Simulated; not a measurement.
Input and command of a calculation (plane waves; scalar-relativistic PAW potentials unless the input names others):

```yaml
crystal:
  lattice:
    - [3.6513143055, 0.0, 0.0]
    - [0.0, 6.0589189126, 0.0]
    - [0.0, 0.0, 27.4323491888]
  atoms:
    - { symbol: S, position: [0.0, 0.7567569615, 0.309853157] }
    - { symbol: Sn, position: [0.5, 0.0, 0.3482765396] }
    - { symbol: S, position: [0.0, 0.2432430385, 0.3866999222] }
    - { symbol: S, position: [0.5, 0.7567569615, 0.4251233048] }
    - { symbol: Sn, position: [0.0, -0.011211027, 0.4644777839] }
    - { symbol: S, position: [0.5, 0.2519087247, 0.4988949594] }
    - { symbol: S, position: [0.0, 0.7669942524, 0.5434215133] }
    - { symbol: Sn, position: [0.5, 0.038695317, 0.5773195368] }
    - { symbol: S, position: [0.0, 0.1866059177, 0.6273778241] }
    - { symbol: Cu, position: [0.5, 0.4366059177, 0.6939164667], spin: 1.0 }
basis:
  ecutwfc: 420
kpoints:
  mp_grid: { grid: [7, 5, 1] }
hamiltonian:
  xc: pbesol
scf:
  occupations: { method: gaussian, width: 0.05 }
  max_iter: 50
output:
  forces: true
  eigenvalues: true
  stress: true
magnetization:
  spin_polarized: [1, 2]
efield:
  axis: 3
  dipole_correction: true
  ramp_width: 0.04
```

```bash
dft run input.yaml --threads 4 --pin off --max-ram 10240MiB --backend cpu --events-out ev --progress --plain --runs-dir out
```

Question: What is wrong with this input?

Answer: The program refuses it, because of a value of the wrong type (magnetization.spin_polarized: true → [1, 2]). With the sound run's settings it is accepted.

Abridged log:
```
Error: YAML parse error: error: line 31 column 19: expected string scalar
  --> <input>:31:19
   |
29 |   stress: true
30 | magnetization:
31 |   spin_polarized: [1, 2]
   |                   ^ expected string scalar
32 | efield:
33 |   axis: 3
   |
```